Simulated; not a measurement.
## HgTe: the effect of functional

Crystal: HgTe.

```
Hg Te
1.0
    -3.04560    3.04560    1.55941
     3.04560   -3.04560    1.55941
     3.04560    3.04560   -1.55941
Hg Te
1 1
Direct
  0.75000 0.25000 0.50000
  0.00000 0.00000 0.00000
```

Measurements of this composition are mostly on another form, of space group No. 216.

Alike in all runs:

| Property | Result |
| --- | --- |
| Program | unnamed code |
| Task | band structure |
| Potentials or basis | all-electron LAPW, scalar-relativistic |
| Cutoff | 207 eV (chosen from the basis error) |
| Basis error allowed | 0.001 eV/atom |
| k mesh | 10 × 10 × 10 |
| Occupations | fermi-dirac, width 0.05 eV |
| Spin | no spin polarisation |

| functional | pressure (GPa) |
| --- | --- |
| PBEsol | -3.3 |
| LDA | ? |
| r2SCAN | -1.1 |

Problem. What does the run with functional LDA give?

Solution. Pressure -4.9 GPa.

Cost: 3 timed runs behind this (inputs of 2 atoms) took 24 s to 4.3 min of wall time each, on one thread of AMD EPYC 9R45 (Zen 5) or Intel Xeon at 2.5 GHz (Skylake/Cascade Lake). The hosts were shared, and the program was a development build.
